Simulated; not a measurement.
# Ta₂CS₂: consecutive steps of a trajectory

Method: DFT PBEsol, scalar-relativistic, plane waves, PAW. Settings: plane waves to 420 eV, k-mesh 3×3×4 (shifted by 0.0, 0.0, 0.5 steps), Fermi–Dirac smearing 0.19 eV. The mesh is coarse. Spin–orbit coupling is left out, which can shift energies with elements as heavy as these. No spin polarisation.

20 atoms, starting at 1.10 times the perfect crystal's volume (space group R-3m); Langevin thermostat at 2200 K (friction 0.02 fs⁻¹), fixed cell; 72 steps of 2 fs. The run is short and not equilibrated.

Positions in Å, velocities in 0.01 Å/fs, forces in eV/Å; dE is the potential energy from the first frame shown.

```xyz
20
Lattice="-6.7075 0.0000 0.0000 -3.3537 5.8089 0.0000 -3.3537 1.9363 -8.9512" Properties=species:S:1:pos:R:3:v100:R:3:forces:R:3 pbc="T T T" time_fs=48.00 dE_eV=0.0000 T_K=1665
Ta   -3.3712    3.7229   -1.2128    0.2020   -0.3008   -0.1387   -0.1720    2.1653   -0.5808
Ta   -1.6404    1.0094   -1.3242    0.2210   -0.1074    0.3259   -1.1306   -1.3251    1.9127
Ta   -6.7492    3.6755   -1.0184   -0.2684   -0.2046    0.6909   -0.5690    1.5360   -2.1493
Ta   -4.9580    0.9461   -1.1977    0.1115    0.0464    0.2741   -1.2484   -0.5041    0.7220
Ta   -9.9948    3.9798   -7.8141   -0.1864    0.2461   -0.0450   -1.3637   -0.6382   -0.0967
Ta  -11.6165    6.8684   -7.8530   -0.0526    0.1565   -0.1595   -1.6819   -1.2902    0.7753
Ta   -6.7580    4.1274   -7.8260   -0.0358    0.5950   -0.2430   -2.3219   -2.9778    2.5771
Ta   -8.3674    6.8130   -7.7414   -0.0127    0.0809   -0.0273   -0.7291   -0.0083   -0.3398
C    -6.5502    1.7326   -8.9462   -1.1894    0.4310   -0.7209   -1.7978    2.9227   -0.9889
C    -4.9995    2.9974   -0.0907   -0.7698    0.2929    1.6195   -0.5280   -1.3424    1.3631
C    -3.4797    1.7534   -8.9957   -0.5911   -1.0789    1.2843    1.6956    2.2467   -0.4905
C    -1.8602    2.7473    0.1264    1.5911   -0.8666   -0.8621    3.7086    2.6172   -3.0138
S    -6.7084    6.0517   -6.2719    0.6452    0.0745   -0.3118    1.0433   -1.2174    0.9673
S    -5.1089    3.2158   -6.2875   -0.4963    0.1935    1.5606    0.2727   -1.7242    0.4149
S    -9.8554    5.6781   -5.9858    0.1302    0.9450    1.5711   -0.9121    1.1203   -1.8114
S    -8.6355    2.8947   -6.3300   -0.5958   -0.7896   -0.0320    2.5218   -0.3992    1.5025
S    -7.0988    2.2132   -2.8707    0.4891    0.2503   -0.2444    1.8542   -1.3364   -0.6553
S    -8.4374    4.7759   -2.7003   -0.5266    0.5671   -0.8777    0.2276    0.5850   -0.0003
S    -3.5600    1.9359   -2.8527   -0.9601   -0.5342   -0.8317    0.7923   -0.3638   -0.1461
S    -5.1511    4.7934   -2.7050   -0.4856    0.8649   -0.3410    0.3384   -0.0660    0.0378
20
Lattice="-6.7075 0.0000 0.0000 -3.3537 5.8089 0.0000 -3.3537 1.9363 -8.9512" Properties=species:S:1:pos:R:3:v100:R:3:forces:R:3 pbc="T T T" time_fs=50.00 dE_eV=-0.0265 T_K=1772
Ta   -3.3685    3.7159   -1.2156    0.0678   -0.3921   -0.1392   -0.3249    2.0730   -0.5902
Ta   -1.6360    1.0058   -1.3162    0.2167   -0.2455    0.4770   -1.1414   -1.2919    1.5918
Ta   -6.7551    3.6721   -1.0059   -0.3222   -0.1385    0.5622   -0.3954    1.6085   -2.6288
Ta   -4.9561    0.9466   -1.1931    0.0791    0.0061    0.1827   -1.3062   -0.4496    0.5921
Ta   -9.9991    3.9838   -7.8148   -0.2401    0.1511   -0.0302   -1.3567   -0.8290    0.4980
Ta  -11.6185    6.8720   -7.8574   -0.1470    0.2050   -0.2721   -1.7416   -1.4158    0.8956
Ta   -6.7590    4.1385   -7.8295   -0.0597    0.5148   -0.1080   -1.6794   -3.0312    2.5519
Ta   -8.3674    6.8148   -7.7404    0.0181    0.0991    0.1248   -1.0159    0.0352   -0.1063
C    -6.5789    1.7364   -8.9623   -1.6333   -0.0500   -0.8746   -1.2821    2.8751   -0.7444
C    -5.0155    3.0031   -0.0503   -0.8102    0.2803    2.3667   -0.2302   -1.2310    0.7729
C    -3.4839    1.7322   -8.9731    0.1783   -1.0229    0.9444    1.7741    2.4838   -0.8102
C    -1.8233    2.7348    0.1087    2.0195   -0.3840   -0.8713    2.7568    2.5876   -2.5131
S    -6.6935    6.0503   -6.2745    0.8423   -0.2088    0.0542    0.8208   -1.2052    0.9163
S    -5.1186    3.2213   -6.2545   -0.4820    0.3532    1.7320    0.2584   -1.6145    0.0254
S    -9.8537    5.6958   -5.9556    0.0468    0.8138    1.4396   -0.8640    0.9633   -2.0691
S    -8.6490    2.8759   -6.3311   -0.7452   -1.0809   -0.0702    2.5450   -0.1606    1.5033
S    -7.0911    2.2209   -2.8782    0.2737    0.5223   -0.5027    1.7038   -1.3899   -0.3851
S    -8.4434    4.7877   -2.7152   -0.0713    0.6019   -0.6018    0.1717    0.4486    0.2136
S    -3.5776    1.9275   -2.8694   -0.8028   -0.3073   -0.8316    0.8739   -0.2244    0.0950
S    -5.1629    4.8108   -2.7129   -0.6883    0.8649   -0.4390    0.4333   -0.2322    0.1911
20
Lattice="-6.7075 0.0000 0.0000 -3.3537 5.8089 0.0000 -3.3537 1.9363 -8.9512" Properties=species:S:1:pos:R:3:v100:R:3:forces:R:3 pbc="T T T" time_fs=52.00 dE_eV=0.0127 T_K=1879
Ta   -3.3663    3.7076   -1.2201    0.1521   -0.4426   -0.3174   -0.4332    2.0236   -0.5346
Ta   -1.6319    1.0009   -1.3077    0.1981   -0.2486    0.3679   -1.1162   -1.2569    1.2304
Ta   -6.7612    3.6709   -0.9945   -0.2936    0.0188    0.5686   -0.0788    1.6410   -3.0877
Ta   -4.9553    0.9482   -1.1903    0.0031    0.1561    0.0963   -1.3788   -0.3709    0.4988
Ta  -10.0031    3.9859   -7.8150   -0.1613    0.0543    0.0211   -1.3045   -1.0531    1.0704
Ta  -11.6217    6.8742   -7.8637   -0.1677    0.0135   -0.3642   -1.8571   -1.5732    1.0593
Ta   -6.7613    4.1494   -7.8316   -0.1667    0.5797   -0.0979   -0.9444   -3.0820    2.4975
Ta   -8.3672    6.8174   -7.7382   -0.0011    0.1615    0.0976   -1.1939    0.1215    0.0759
C    -6.6183    1.7426   -8.9811   -2.2510    0.6665   -0.9830   -0.6063    2.8267   -0.4910
C    -5.0284    3.0102   -0.0031   -0.4692    0.4452    2.3053   -0.0617   -1.0983    0.0755
C    -3.4757    1.7165   -8.9578    0.6355   -0.5382    0.5663    1.6621    2.6257   -1.0111
C    -1.7806    2.7264    0.0904    2.1592   -0.4635   -0.9178    1.6482    2.5157   -1.9653
S    -6.6795    6.0467   -6.2706    0.5527   -0.1542    0.3307    0.5643   -1.1542    0.7809
S    -5.1310    3.2319   -6.2167   -0.7499    0.7082    2.0287    0.2599   -1.5450   -0.3780
S    -9.8497    5.7068   -5.9319    0.3567    0.2863    0.9286   -0.8131    0.8693   -2.2447
S    -8.6597    2.8527   -6.3318   -0.3267   -1.2348   -0.0063    2.5305    0.1146    1.5024
S    -7.0846    2.2350   -2.8900    0.3770    0.8847   -0.6699    1.5279   -1.4968   -0.0645
S    -8.4442    4.7958   -2.7276   -0.0096    0.2057   -0.6336    0.0799    0.3355    0.3881
S    -3.5950    1.9194   -2.8817   -0.9360   -0.4962   -0.3905    0.9600   -0.0951    0.2358
S    -5.1779    4.8264   -2.7247   -0.8162    0.6954   -0.7398    0.5549   -0.3480    0.3620
20
Lattice="-6.7075 0.0000 0.0000 -3.3537 5.8089 0.0000 -3.3537 1.9363 -8.9512" Properties=species:S:1:pos:R:3:v100:R:3:forces:R:3 pbc="T T T" time_fs=54.00 dE_eV=0.1176 T_K=1865
Ta   -3.3644    3.6994   -1.2278    0.0317   -0.3818   -0.4429   -0.4924    2.0372   -0.4209
Ta   -1.6272    0.9969   -1.3004    0.2665   -0.1501    0.3546   -1.1049   -1.2524    0.8880
Ta   -6.7658    3.6712   -0.9850   -0.1631    0.0099    0.3819    0.3099    1.7585   -3.5126
Ta   -4.9569    0.9515   -1.1873   -0.1674    0.1714    0.2029   -1.4788   -0.2646    0.4148
Ta  -10.0076    3.9874   -7.8139   -0.2915    0.0927    0.0854   -1.2071   -1.2907    1.6222
Ta  -11.6250    6.8757   -7.8696   -0.1613    0.1294   -0.2217   -1.9885   -1.7261    1.2112
Ta   -6.7649    4.1623   -7.8319   -0.1818    0.7135    0.0603   -0.2055   -3.1438    2.4192
Ta   -8.3659    6.8197   -7.7345    0.1293    0.0714    0.2717   -1.3548    0.2622    0.1894
C    -6.6671    1.7630   -9.0050   -2.5710    1.3562   -1.3839    0.1488    2.6019   -0.2156
C    -5.0383    3.0187    0.0429   -0.5118    0.4113    2.2360   -0.0003   -0.9695   -0.6007
C    -3.4674    1.7124   -8.9443    0.1768    0.1306    0.7760    1.5313    2.6445   -1.1826
C    -1.7354    2.7207    0.0692    2.2654   -0.1131   -1.1538    0.4834    2.4328   -1.3931
S    -6.6685    6.0426   -6.2622    0.5339   -0.2527    0.5014    0.3292   -1.0728    0.6185
S    -5.1488    3.2441   -6.1787   -1.0356    0.5172    1.7604    0.3036   -1.4935   -0.7514
S    -9.8458    5.7146   -5.9140    0.0352    0.4946    0.8533   -0.7741    0.8068   -2.3550
S    -8.6644    2.8295   -6.3305   -0.1500   -1.0784    0.1371    2.4511    0.4080    1.4638
S    -7.0769    2.2519   -2.9036    0.3799    0.7987   -0.6759    1.3525   -1.6140    0.2440
S    -8.4410    4.8008   -2.7379    0.3270    0.2901   -0.4001   -0.0268    0.2471    0.5319
S    -3.6139    1.9117   -2.8896   -0.9490   -0.2671   -0.3955    1.0598    0.0277    0.2879
S    -5.1912    4.8386   -2.7396   -0.5030    0.5212   -0.7481    0.6636   -0.3993    0.5412
20
Lattice="-6.7075 0.0000 0.0000 -3.3537 5.8089 0.0000 -3.3537 1.9363 -8.9512" Properties=species:S:1:pos:R:3:v100:R:3:forces:R:3 pbc="T T T" time_fs=56.00 dE_eV=0.2986 T_K=1797
Ta   -3.3644    3.6922   -1.2355   -0.0301   -0.3365   -0.3316   -0.5129    2.1077   -0.3280
Ta   -1.6225    0.9935   -1.2953    0.2072   -0.1855    0.1556   -1.1137   -1.2274    0.6046
Ta   -6.7692    3.6717   -0.9777   -0.1676    0.0431    0.3450    0.7457    2.0257   -3.9159
Ta   -4.9611    0.9534   -1.1829   -0.2539    0.0200    0.2338   -1.6012   -0.0769    0.2821
Ta  -10.0124    3.9891   -7.8116   -0.1826    0.0768    0.1496   -1.1370   -1.5199    2.1295
Ta  -11.6281    6.8768   -7.8741   -0.1549   -0.0160   -0.2230   -2.1198   -1.8424    1.3260
Ta   -6.7685    4.1760   -7.8313   -0.1760    0.6501    0.0044    0.4731   -3.2173    2.3083
Ta   -8.3636    6.8202   -7.7285    0.0996   -0.0205    0.3245   -1.4849    0.4568    0.3219
C    -6.7189    1.7952   -9.0288   -2.5548    1.8347   -0.9796    0.8903    2.1994    0.0302
C    -5.0484    3.0295    0.0878   -0.4924    0.6755    2.2027    0.0302   -0.8942   -1.2451
C    -3.4658    1.7205   -8.9303   -0.0153    0.6789    0.6047    1.4705    2.5577   -1.3455
C    -1.6931    2.7261    0.0420    1.8772    0.6319   -1.5134   -0.6155    2.2199   -0.7612
S    -6.6567    6.0352   -6.2531    0.6393   -0.4858    0.4058    0.1009   -0.9506    0.4796
S    -5.1695    3.2566   -6.1455   -1.0254    0.7306    1.5564    0.3722   -1.4538   -1.0554
S    -9.8448    5.7236   -5.8961    0.0620    0.4042    0.9326   -0.7304    0.7428   -2.4513
S    -8.6659    2.8061   -6.3259   -0.0018   -1.2501    0.3251    2.3214    0.7190    1.3894
S    -7.0696    2.2690   -2.9186    0.3524    0.9108   -0.8164    1.1874   -1.7140    0.5262
S    -8.4342    4.8086   -2.7472    0.3497    0.4897   -0.5168   -0.1530    0.1389    0.6648
S    -3.6339    1.9063   -2.8965   -1.0487   -0.2718   -0.2921    1.1496    0.1361    0.3332
S    -5.1979    4.8484   -2.7547   -0.1662    0.4607   -0.7547    0.7272   -0.4074    0.7068
20
Lattice="-6.7075 0.0000 0.0000 -3.3537 5.8089 0.0000 -3.3537 1.9363 -8.9512" Properties=species:S:1:pos:R:3:v100:R:3:forces:R:3 pbc="T T T" time_fs=58.00 dE_eV=0.5158 T_K=1670
Ta   -3.3638    3.6856   -1.2432    0.0933   -0.3203   -0.4376   -0.5466    2.2243   -0.2637
Ta   -1.6201    0.9900   -1.2916    0.0376   -0.1639    0.2136   -1.0837   -1.1573    0.3660
Ta   -6.7718    3.6735   -0.9705   -0.0984    0.1389    0.3710    1.1803    2.4282   -4.4017
Ta   -4.9658    0.9523   -1.1786   -0.2126   -0.1312    0.1954   -1.7409    0.1749    0.0796
Ta  -10.0173    3.9899   -7.8094   -0.3127    0.0072    0.0729   -1.1495   -1.7603    2.5867
Ta  -11.6324    6.8751   -7.8783   -0.2789   -0.1588   -0.2002   -2.1339   -1.8560    1.4001
Ta   -6.7721    4.1874   -7.8319   -0.1867    0.4867   -0.0620    1.0086   -3.2690    2.1882
Ta   -8.3635    6.8209   -7.7224   -0.0842    0.0855    0.2926   -1.4695    0.6626    0.4630
C    -6.7612    1.8397   -9.0503   -1.6246    2.5615   -1.1424    1.4751    1.6102    0.3135
C    -5.0637    3.0376    0.1265   -1.0251    0.1368    1.6199    0.1815   -0.8268   -1.7734
C    -3.4561    1.7379   -8.9117    0.9667    1.0381    1.2450    1.2968    2.3836   -1.5162
C    -1.6591    2.7410    0.0066    1.4510    0.8273   -1.9658   -1.5427    1.8590   -0.0402
S    -6.6432    6.0264   -6.2447    0.7098   -0.3903    0.4243   -0.1304   -0.8099    0.3501
S    -5.1883    3.2728   -6.1149   -0.8552    0.8951    1.4956    0.4309   -1.4419   -1.3216
S    -9.8453    5.7291   -5.8804   -0.1151    0.1437    0.6410   -0.6712    0.7053   -2.5278
S    -8.6611    2.7847   -6.3181    0.4719   -0.8737    0.4465    2.1494    1.0170    1.2503
S    -7.0607    2.2856   -2.9367    0.5268    0.7455   -0.9878    1.0321   -1.7911    0.8265
S    -8.4271    4.8174   -2.7556    0.3523    0.3899   -0.3256   -0.2640    0.0280    0.7696
S    -3.6499    1.9029   -2.9036   -0.5493   -0.0640   -0.4189    1.2076    0.2220    0.3930
S    -5.2015    4.8580   -2.7693   -0.1944    0.5019   -0.7005    0.7701   -0.4029    0.8581
20
Lattice="-6.7075 0.0000 0.0000 -3.3537 5.8089 0.0000 -3.3537 1.9363 -8.9512" Properties=species:S:1:pos:R:3:v100:R:3:forces:R:3 pbc="T T T" time_fs=60.00 dE_eV=0.7213 T_K=1686
Ta   -3.3603    3.6797   -1.2521    0.2584   -0.2654   -0.4495   -0.5864    2.3594   -0.2086
Ta   -1.6189    0.9866   -1.2869    0.0809   -0.1841    0.2553   -1.0171   -1.0513    0.1903
Ta   -6.7739    3.6764   -0.9636   -0.1019    0.1560    0.3150    1.5668    2.9146   -4.9292
Ta   -4.9720    0.9506   -1.1745   -0.4048   -0.0338    0.2161   -1.8921    0.4490   -0.1849
Ta  -10.0238    3.9906   -7.8066   -0.3372    0.0564    0.2060   -1.1499   -1.9996    3.0147
Ta  -11.6392    6.8719   -7.8811   -0.3958   -0.1561   -0.0770   -1.9622   -1.7475    1.3974
Ta   -6.7761    4.1971   -7.8326   -0.2055    0.4849   -0.0090    1.3527   -3.2716    2.0459
Ta   -8.3658    6.8217   -7.7160   -0.1491   -0.0008    0.3501   -1.2814    0.8659    0.5596
C    -6.7896    1.8937   -9.0742   -1.1845    2.7797   -1.2102    1.8499    0.8566    0.7585
C    -5.0844    3.0446    0.1548   -1.0230    0.5713    1.1907    0.4952   -0.7981   -2.1001
C    -3.4335    1.7656   -8.8924    1.2666    1.7192    0.6755    0.9303    2.1134   -1.6411
C    -1.6301    2.7602   -0.0235    1.3877    1.0597   -0.9960   -2.3589    1.4268    0.5935
S    -6.6278    6.0160   -6.2337    0.8173   -0.6403    0.6767   -0.3647   -0.6379    0.1896
S    -5.2043    3.2894   -6.0869   -0.7473    0.7636    1.2949    0.4794   -1.4503   -1.5467
S    -9.8471    5.7330   -5.8675   -0.0534    0.2481    0.6452   -0.6012    0.6910   -2.5867
S    -8.6474    2.7689   -6.3076    0.9011   -0.7075    0.5960    1.9419    1.2717    1.0572
S    -7.0500    2.2962   -2.9537    0.5402    0.3123   -0.6978    0.9098   -1.8278    1.1029
S    -8.4168    4.8225   -2.7634    0.6753    0.1180   -0.4470   -0.3711   -0.0513    0.8515
S    -3.6607    1.9003   -2.9101   -0.5337   -0.1994   -0.2270    1.2393    0.2971    0.4553
S    -5.2047    4.8687   -2.7815   -0.1229    0.5640   -0.5132    0.8197   -0.4102    0.9808
```

**Question.** What is the next frame? The thermostat's random kicks make it one of many possible.

**Answer.**
```xyz
20
Lattice="-6.7075 0.0000 0.0000 -3.3537 5.8089 0.0000 -3.3537 1.9363 -8.9512" Properties=species:S:1:pos:R:3:v100:R:3:forces:R:3 pbc="T T T" time_fs=62.00 dE_eV=0.9861 T_K=1862
Ta   -3.3541    3.6746   -1.2606    0.3576   -0.2431   -0.4047   -0.6118    2.4932   -0.2221
Ta   -1.6165    0.9818   -1.2824    0.1594   -0.2864    0.1959   -0.9421   -0.9017    0.0892
Ta   -6.7745    3.6792   -0.9575    0.0378    0.1289    0.2955    1.9097    3.4703   -5.4408
Ta   -4.9796    0.9504   -1.1697   -0.3624    0.0117    0.2582   -2.0386    0.6772   -0.4503
Ta  -10.0318    3.9913   -7.8035   -0.4586    0.0205    0.1128   -1.1000   -2.2064    3.4144
Ta  -11.6479    6.8684   -7.8823   -0.4714   -0.1976   -0.0508   -1.7684   -1.5841    1.3585
Ta   -6.7792    4.2059   -7.8322   -0.1117    0.3949    0.0434    1.5418   -3.2242    1.8841
Ta   -8.3689    6.8208   -7.7092   -0.1651   -0.0851    0.3301   -1.0007    1.1360    0.6925
C    -6.8078    1.9482   -9.0886   -0.6182    2.6095   -0.1966    2.1160    0.1146    1.1540
C    -5.1071    3.0600    0.1799   -1.2146    0.9518    1.3008    0.8860   -0.9496   -2.3162
C    -3.4092    1.8070   -8.8793    1.1342    2.3870    0.6280    0.5235    1.7154   -1.6753
C    -1.6036    2.7809   -0.0464    1.1969    0.9752   -1.2554   -3.1167    0.9504    1.1169
S    -6.6110    6.0045   -6.2172    0.8597   -0.5039    0.9653   -0.5898   -0.4556   -0.0161
S    -5.2191    3.3041   -6.0624   -0.7272    0.7016    1.1514    0.5335   -1.4558   -1.7228
S    -9.8480    5.7374   -5.8557   -0.0340    0.1917    0.5346   -0.5356    0.6769   -2.6347
S    -8.6282    2.7529   -6.2951    1.0037   -0.8804    0.6496    1.7064    1.5243    0.8554
S    -7.0390    2.3044   -2.9657    0.5634    0.5132   -0.5026    0.8158   -1.8510    1.3011
S    -8.4031    4.8247   -2.7777    0.6932    0.0933   -0.9867   -0.4912   -0.0975    1.0045
S    -3.6743    1.8950   -2.9157   -0.8238   -0.3205   -0.3400    1.2921    0.4097    0.5082
S    -5.2066    4.8832   -2.7949   -0.0714    0.8845   -0.8200    0.8704   -0.4422    1.0995
```

Cost: 1 run of about 37 core-minutes (earlier runs that led there not counted), on Intel Xeon 6975P-C (Granite Rapids) (shared hosts).